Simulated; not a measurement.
## One atom moved over a plane in ZnAg

The calculation used DFT PBEsol, scalar-relativistic, plane waves, PAW. Cutoff 420 eV, Γ-centred 16×16×16 k-points, Gaussian smearing of 0.15 eV. No spin polarisation. Energies are free energies at this smearing, counted from the undisturbed cell; pressure is positive in compression.

Reference structure (as given, not relaxed at this level; it stands at -3.9 GPa, and it needn't be the usual structure):

```yaml
crystal:
  lattice:
    - [3.15600, 0.00000, 0.00000]
    - [0.00000, 3.15600, 0.00000]
    - [0.00000, 0.00000, 3.15600]
  atoms:
    - { symbol: Zn, position: [0.50000, 0.50000, 0.50000] }
    - { symbol: Ag, position: [0.00000, 0.00000, 0.00000] }
```

Atom 2 (Ag) is moved by p along (0.707, 0.707, 0.000) and q along (0.000, 0.000, 1.000) (Å), all else fixed. Points are written (p, q).

Energy above the undisturbed cell in eV/cell (a dash: not computed):

```
 p \ q  -0.300  -0.150  0.000  0.150  0.300
-0.300    0.38    0.21   0.16   0.21   0.38
-0.150    0.20    0.08   0.04   0.08   0.20
 0.000    0.14    0.04   0.00   0.04   0.14
 0.150    0.20    0.08   0.04   0.08   0.20
 0.300    0.38    0.21   0.16   0.21   0.38
```

Pressure in GPa:

```csv
p \ q,-0.300,-0.150,0.000,0.150,0.300
-0.300,4.3,1.0,-0.1,1.0,4.3
-0.150,0.8,-2.0,-2.9,-2.0,0.8
0.000,-0.3,-3.0,-3.9,-3.0,-0.3
0.150,0.8,-2.0,-2.9,-2.0,0.8
0.300,4.3,1.0,-0.1,1.0,4.3
```

Cost: 9 of the runs behind this (PBEsol single point; inputs of 2 atoms) needed 7.4 to 74 s of wall time each (median 45 s), on one thread of Arm Neoverse V1 or Arm Neoverse V2. Launch command: `dft run input.yaml --threads 1 --pin off --max-ram 2560MiB --backend cpu --events-out ev --progress --plain --runs-dir out`. The hosts were shared, so the times are rough. The program was a development build.
